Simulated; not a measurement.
# In2Pt: a hydrostatic pressure series

An exercise on one series of results from a longer session: the logs are not shown, and one member is left open.

Computed with an electronic-structure code (DFT r2SCAN, scalar-relativistic, plane waves, PAW, unless a step's input says otherwise).

## The system as given

The structure is cubic, space group Fm-3m (No. 225). The conventional cell has a = 6.364 Å, b = 6.364 Å, c = 6.364 Å, α = 90.00°, β = 90.00°, γ = 90.00°. Around In (site symmetry -43m) lie 4 Pt at 2.76 Å. Pt (site symmetry m-3m) is surrounded by 8 In at 2.76 Å.

As a file:

```xyz
3
Lattice="0.0000 3.1820 3.1820 3.1820 0.0000 3.1820 3.1820 3.1820 0.0000" Properties=species:S:1:pos:R:3 pbc="T T T"
In    1.5910    1.5910    1.5910
In    4.7730    4.7730    4.7730
Pt    0.0000    0.0000    0.0000
```

The structure comes from the Crystallography Open Database.

Set-up of the first run:

(A quick probe on a coarse mesh, which set the mesh and smearing, is not shown.)

Input file input.yaml:

```yaml
crystal:
  lattice:
    - [0.0, 3.182, 3.182]
    - [3.182, 0.0, 3.182]
    - [3.182, 3.182, 0.0]
  atoms:
    - { symbol: In, position: [0.25, 0.25, 0.25] }
    - { symbol: In, position: [0.75, 0.75, 0.75] }
    - { symbol: Pt, position: [0.0, 0.0, 0.0] }
basis:
  ecutwfc: 500
kpoints:
  mp_grid: { grid: [12, 12, 12] }
hamiltonian:
  xc: r2scan
scf:
  occupations: { method: gaussian, width: 0.1 }
output:
  forces: true
  stress: true
  eigenvalues: true
relax:
  adjacent_minimum: "off"
  f_tol: 0.005
  max_steps: 80
  cell: { stress_tol: 0.05 }
```

The run is started by

```bash
$ dft run input.yaml --threads 1 --pin off --max-ram 1331MiB --backend cpu --events-out ev --progress --plain --runs-dir out
```

Steps of the session up to this table: Relaxing cell and atoms; Target pressure -3 GPa; 3 GPa; Target pressure 8 GPa; 15 GPa; Relaxing at 30 GPa; Relaxing at 60 GPa.

One of the session's tables, all rows but one given; the rest of the session is left out.

Lengths are those of the vectors of the cell that was run:

| P (GPa) | V (Å³/atom) | a (Å) | b (Å) | c (Å) | ΔH (eV/atom) |
| --- | --- | --- | --- | --- | --- |
| -3 | 22.56 | 4.574 | 4.574 | 4.574 | -0.416 |
| 0 | 21.89 | 4.529 | 4.529 | 4.529 | 0.000 |
| 3 | 21.33 | 4.489 | 4.489 | 4.489 | 0.405 |
| 8 | ? | ? | ? | ? | ? |
| 15 | 19.69 | 4.371 | 4.371 | 4.371 | 1.936 |
| 30 | 18.34 | 4.269 | 4.269 | 4.269 | 3.712 |
| 60 | 16.60 | 4.130 | 4.130 | 4.130 | 6.969 |

Q: Estimate the row for P (GPa) = 8 from the others.

Worked estimate for «V (Å³/atom)». A straight line through the neighbours (3, 21.33) and (15, 19.69) gives 21.33 + (19.69 − 21.33) × (8 − 3) / (15 − 3) = 20.65; a parabola fitted to 4 rows on both sides gives 20.59.

The run gave: V (Å³/atom): 20.55; a (Å): 4.434; b (Å): 4.434; c (Å): 4.434; ΔH (eV/atom): 1.058. In «V (Å³/atom)» the line misses by +0.10 and the parabola by +0.04.

ΔH is E + PV over the energy at zero pressure; a, b and c are the vectors of the computed cell. 

To keep in mind: Other structures may take over in this range; these runs cannot find them.

Time and hardware: 8 timed runs behind this (inputs of 3 atoms) took 5.3 to 90 s of wall time each (median 75 s), on one thread of Arm Neoverse V1 (where recorded). Among them: r2SCAN single point, 5.3 s; r2SCAN cell relaxation, 90 s. Each time covers all that its run computed. Some hosts were shared, and the program was a development build.
